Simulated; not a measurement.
The calculation used DFT PBE, scalar-relativistic, plane waves, PAW. Cutoff 420 eV, Γ-centred meshes of about 0.25 Å⁻¹ or finer for metals and 0.3 Å⁻¹ for insulators (2π included), Gaussian smearing. No spin polarisation. Cell and atoms relax within the symmetry of the start, first on a coarse mesh.

One candidate of a structure search for YbB₆ was an ordering on the Mg type (C2/m), with a guessed size:

```yaml
crystal:
  lattice:
    - [2.97017, -1.81656, 0.00000]
    - [2.97017, 1.81656, 0.00000]
    - [-0.54429, 0.00000, 6.46740]
  atoms:
    - { symbol: Yb, position: [0.00000, 0.00000, 0.00000] }
    - { symbol: B, position: [0.66667, 0.66667, 0.77778] }
    - { symbol: B, position: [0.33333, 0.33333, 0.88889] }
    - { symbol: B, position: [0.66667, 0.66667, 0.11111] }
    - { symbol: B, position: [0.33333, 0.33333, 0.22222] }
    - { symbol: B, position: [0.66667, 0.66667, 0.44444] }
    - { symbol: B, position: [0.33333, 0.33333, 0.55556] }
```

Question: Where does the relaxation end?

Answer: It goes from C2/m at 10.0 Å³/atom to C2/m at 8.6 Å³/atom. Conventional cell: a = 5.704 Å, b = 3.036 Å, c = 7.169 Å, β = 103.5°. Yb is surrounded by 12 B at 2.60–2.80 Å; around B on its first site lie 1 B at 1.70 Å, 4 B at 1.83–1.88 Å, 2 Yb at 2.60 Å and 1 Yb at 2.77 Å; B on its second site is surrounded by 4 B at 1.76–1.84 Å, 2 B at 2.02 Å and 3 Yb at 2.74–2.80 Å; B on its third site has 3 B at 1.70–1.76 Å, 3 B at 1.88 Å and 2 B at 2.02 Å.

```cif
data_structure
_symmetry_space_group_name_H-M 'P 1'
_symmetry_Int_Tables_number 1
_cell_length_a 3.2308
_cell_length_b 3.2308
_cell_length_c 7.1691
_cell_angle_alpha 101.930
_cell_angle_beta 101.930
_cell_angle_gamma 56.057
_cell_volume 60.36
loop_
_atom_site_label
_atom_site_type_symbol
_atom_site_fract_x
_atom_site_fract_y
_atom_site_fract_z
_atom_site_occupancy
Yb1 Yb 0.00000 0.00000 0.00000 1
B1 B 0.57011 0.57011 0.72347 1
B2 B 0.24436 0.24436 0.70315 1
B3 B 0.75564 0.75564 0.29685 1
B4 B 0.42989 0.42989 0.27653 1
B5 B 0.65754 0.65754 0.51267 1
B6 B 0.34246 0.34246 0.48733 1
```

Question: How far does this end lie above the lowest YbB₆ cell of the search, and what is that cell?

Answer: It lies 0.32 eV/atom above the lowest cell, into which a cell as deposited in COD also relaxes. Space group Pm-3m (No. 221), cubic, a = 4.123 Å. Yb has 24 B at 3.03 Å; B is surrounded by 5 B at 1.65–1.75 Å, 1 B at 2.47 Å and 4 Yb at 3.03 Å. Counting B atoms around Yb (those within 1.25 times the shortest such distance or 1.15 times the sum of covalent radii), the guess's end has Yb 12 and the lowest cell has Yb 24. The guess's end holds B–B nets (shortest 1.70 Å); the lowest cell holds B–B bonds in all directions (shortest 1.65 Å). The lowest cell has 10.0 Å³/atom and no gap over mesh and band path; the guess's end has none either.

The 4f shell of Yb is treated without a Hubbard U. Trial moments fell under 0.15 μB along the way in C2/m; another start might hold them. The guess's end is held by its symmetry and can be a saddle point. Forms with larger cells weren't tried and may lie lower. Bands overlap only slightly here, and a semilocal functional can close a small real gap. Some structure types and database cells were kept out of the candidates from the start, so a known form may be missing.

Wall time of the runs with 7 atoms in the input, where recorded: PBE single point, 28 s; PBE cell relaxation (4 runs), 20 s to 2.2 min each. They ran on one thread of Intel Xeon at 2.7 GHz. Launch command: `dft run input.yaml --threads 1 --pin off --max-ram 2560MiB --backend cpu --events-out ev --progress --plain --runs-dir out`. The times give a sense of scale, and aren't a controlled comparison. The hosts were shared, so the times are rough. The program was a development build.
